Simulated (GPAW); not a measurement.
Runs of GPAW 26.7.0 on Ni. Symmetry: Fm-3m, No. 225, cubic system. The conventional cell has a = 3.475 Å, b = 3.475 Å, c = 3.475 Å, α = 90.00°, β = 90.00°, γ = 90.00°. Ni (site symmetry m-3m) is surrounded by 12 Ni at 2.46 Å. 

```csv
task,level,potentials or basis,cell,k mesh,band path,band points,eigensolver,optimizer,fmax,gap on the mesh (eV),pressure (GPa),moment (μB),V0 of scaled cells (Å³/atom),relaxed volume (Å³/atom),B0 (GPa)
equation of state,LDA,"the program's PAW data sets (release 1.2.1) made for this functional, pw",as given,11 × 11 × 11,-,-,-,-,-,-,-,-,10.12,-,259
band structure,LDA,"the program's PAW data sets (release 1.2.1) made for this functional, pw",as given,11 × 11 × 11,"GXWKGLUWLK,UX",80,-,-,-,-,-8.5,0.57,-,-,-
equation of state,PBE,"GPAW PAW data sets (gpaw-data 1.2.1), pw",as given,13 × 13 × 13,-,-,-,-,-,-,-,-,10.99,-,206
relaxation of cell and atoms,BLYP+D4,"PAW data sets generated in the run's folder for this functional, pw",relaxed,13 × 13 × 13,-,-,davidson,BFGS,0.01 eV/Å,none,0.1,0.62,-,10.75,-
relaxation of cell and atoms,PBE,"GPAW PAW data sets (gpaw-data 1.2.1), pw",relaxed,13 × 13 × 13,-,-,-,LBFGS,0.01 eV/Å,none,0.0,(b),-,(a),-
relaxation of cell and atoms,PBE+D4,"GPAW PAW data sets (gpaw-data 1.2.1), pw",relaxed,13 × 13 × 13,-,-,-,LBFGS,0.05 eV/Å,none,0.0,0.63,-,10.67,-
equation of state,vdW-DF-cx,"GPAW PAW data sets (gpaw-data 1.2.1), pw",as given,11 × 11 × 11,-,-,-,-,-,-,-,-,10.98,-,206
relaxation of cell and atoms,PBEsol+D4,"PAW data sets generated in the run's folder for this functional, pw",relaxed,13 × 13 × 13,-,-,-,BFGS,0.02 eV/Å,none,0.0,0.63,-,10.36,-
```

Alike in all rows: spin collinear, ferromagnetic start; cutoff (eV) 600; smearing fermi-dirac 0.05 eV.

Problem. Estimate the missing entries.

Solution. (a) 10.98; (b) 0.64.

Caveats: the stock nickel data set gives pressures a few GPa off other programs (some runs); each step starts from the last one's moments, so a moment once lost doesn't come back (some runs); the real-space grid changes only in steps as the cell moves (some runs); pairwise dispersion overbinds metals, which lowers pressure and volume (some runs); the PAW data sets were made with another functional, which shifts forces and pressure a little (some runs).

A k mesh can miss the band edges.

A gap of «none» marks a metal or a gap under the smearing width.

Not every run made on this cell is shown here.

Run times: 8 timed runs behind this took 25 s to 1.9 min of wall time each (median 59 s), on one thread of various AMD EPYC, Arm Neoverse and Intel Xeon processors. For example: LDA band structure, 25 s; PBEsol+D4 cell relaxation, 34 s; PBE+D4 cell relaxation, 55 s; PBE equation of state, 63 s; LDA equation of state, 86 s; vdW-DF-cx equation of state, 1.9 min. Each time covers all that its run computed. The hosts were shared with other jobs, which can slow a run.
